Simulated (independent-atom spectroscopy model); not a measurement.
YbN: ion backscattering

Material: YbN, density 11.339 g/cm³ (from a cell in the Crystallography Open Database). Calculated for a thin film: kinematic factor at the mean atomic weight, Rutherford cross section in the laboratory frame with L'Ecuyer screening, area = atoms × cross section. Energy loss, isotope splitting and nuclear resonances are left out, resolution is ideal, and atoms about as light as the ion give no peak.

Conditions: 1.5 MeV ⁴He ions, scattering angle 165°.

| energy (keV) | assignment | relative intensity | kinematic factor | cross section (b/sr) |
| --- | --- | --- | --- | --- |
| 472 | N | 0.86 | 0.3147 | 0.0990 |
| 1370 | Yb | 100.0 | 0.9131 | 11.4 |

Q: How do the shares of the listed intensity compare with the atomic fractions?

A: Yb: 99.1 % of the intensity, 50.0 % of the atoms; N: 0.9 % of the intensity, 50.0 % of the atoms. The Rutherford cross section grows roughly as Z².
